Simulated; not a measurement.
**AuTe2: pressure against volume**

AuTe2, P-3m1, a = 4.156 Å, c = 5.083 Å. The structure is a COD entry; whether it is the stable form wasn't checked. The program: PBEsol, PAW, 420 eV, Γ-centred 12×12×8 mesh on 3 atoms, Gaussian smearing 0.10 eV; no spin polarisation. Shape and atoms are relaxed at each volume; pressure is positive in compression.

```
V (Å³/atom) P (GPa)
     23.822     5.82
     24.583     2.64
     25.343    -0.01
     26.103    -2.18
     26.864        ?
```

Problem. Take V0 = 25.343 Å³/atom, count pressures from its P0 = -0.01 GPa, fit the third-order Birch–Murnaghan form to the other rows, and predict the missing pressure.

Solution. With the Eulerian strain f = ½[(V0/V)^(2/3) − 1] and y = (P − P0)/[3f(1 + 2f)^(5/2)], the form is the line y = B0 + 1.5 B0 (B0′ − 4) f. Rows (f, y): 0.02106, 83.2; 0.01025, 81.9; -0.00975, 77.9. Means f = 0.007187, y = 81.000; Σ(Δf)² = 0.0004887, ΣΔfΔy = 0.08578; the slope is their ratio. y = 79.74 + 175.5 f GPa, so B0 = 79.7 GPa and B0′ = 4 + 2 × (175.5)/(3 × 79.74) = 5.47. At V = 26.864, f = -0.01906, y = 76.39 and P = -3.97 GPa. The run gave -3.95 GPa, so the fit is 0.02 GPa too low, within twice the rms miss on the fitted rows (0.01 GPa). The form still works here, 33 % of the fitted range beyond its end.

Spin–orbit coupling is left out, which can shift energies with elements as heavy as these.

Wall-clock times with 3 atoms in the input, where recorded: PBEsol fixed-volume relaxation (4 runs), 90 s to 2.3 min each on one thread of Intel Xeon 6975P-C (Granite Rapids); PBEsol cell relaxation, 8.2 min on one thread of Intel Xeon Platinum 8259CL (Skylake/Cascade Lake). Each time covers all that its run computed. The hosts were shared, and the program was a development build.
